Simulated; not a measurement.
# GeAs across functionals

```
Ge As
1.0
    -1.85750    1.85750    2.91600
     1.85750   -1.85750    2.91600
     1.85750    1.85750   -2.91600
Ge As
1 1
Direct
  0.00000 0.00000 0.00000
  0.41400 0.41400 0.00000
```

Atom numbers follow the list: Ge1, As2.

The cell comes from COD entry 1528444, which wasn't checked; take it as a given geometry.

One fixed cell is solved with several functionals by LAPW (all electrons), scalar-relativistically. A positive pressure means that the functional wants a larger cell.

Settings: a Γ-centred 13×13×15 k mesh, Fermi–Dirac smearing of 0.05 eV, basis error target 1 meV/atom, no spin polarisation; this mesh doesn't keep the crystal's whole symmetry, which leaves small spurious terms.

(1) Order the settings by the pressure that they give at this fixed cell, lowest first.
A. PBE
B. LDA
C. r²SCAN
D. PBEsol

Answers

(1) B (-1.78 GPa), D (0.00 GPa), C (1.21 GPa), A (3.61 GPa).

Timing: 4 timed runs behind this (inputs of 2 atoms) took 4.4 to 14 min of wall time each, on one thread (processor not recorded). The program was a development build.
